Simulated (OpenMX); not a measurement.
Crystal: TiAu.

```xyz
2
Lattice="3.2540 0.0000 0.0000 0.0000 3.2540 0.0000 0.0000 0.0000 3.2540" Properties=species:S:1:pos:R:3 pbc="T T T"
Au    0.0000    0.0000    0.0000
Ti    1.6270    1.6270    1.6270
```

Measurements of this composition are mostly on another form, of space group No. 51.

| Quantity | Value |
| --- | --- |
| Program | OpenMX 3.8.5 |
| Task | single point |
| Functional | PBE |
| Potentials or basis | OpenMX 2013 PBE set, Au7.0-s3p2d2f1, Ti7.0-s3p2d2, grid cutoff 400 Ry |
| k mesh | 9 × 9 × 9 |
| Occupations | fermi-dirac, width 0.05 eV |
| Spin | no spin polarisation |

On this cell: pressure 1.5 GPa; largest force zero by symmetry; band gap on the k mesh none (metal or under the smearing width).

The same run follows on a disturbed copy (atoms moved at random, drawn with an rms of 0.05 Å):

```
Au Ti
1.0
     3.25400    0.00000    0.00000
     0.00000    3.25400    0.00000
     0.00000    0.00000    3.25400
Au Ti
1 1
Direct
  0.00425 0.98622 0.00739
  0.50773 0.50290 0.50176
```

What does the disturbed cell give?

The energy (extrapolated to zero smearing) moves by +3.3 meV/atom; pressure 1.7 GPa; largest force 0.224 eV/Å; band gap on the k mesh none (metal or under the smearing width).

Forces on the atoms (eV/Å):
```
Au   0.044  0.205 -0.072
Ti  -0.045 -0.208  0.070
```

Caveats: the basis of atomic orbitals isn't converged, which shifts pressures, moduli and gaps.

Time and hardware: of two timed runs behind this (PBE single point; inputs of 2 atoms), the shorter needed 2.8 min of wall time and the longer 2.9 min, on one thread of Arm Neoverse V1. Launch command: `openmx TiAu.dat -nt 1 > TiAu.std`. The hosts were shared, so the times are rough.
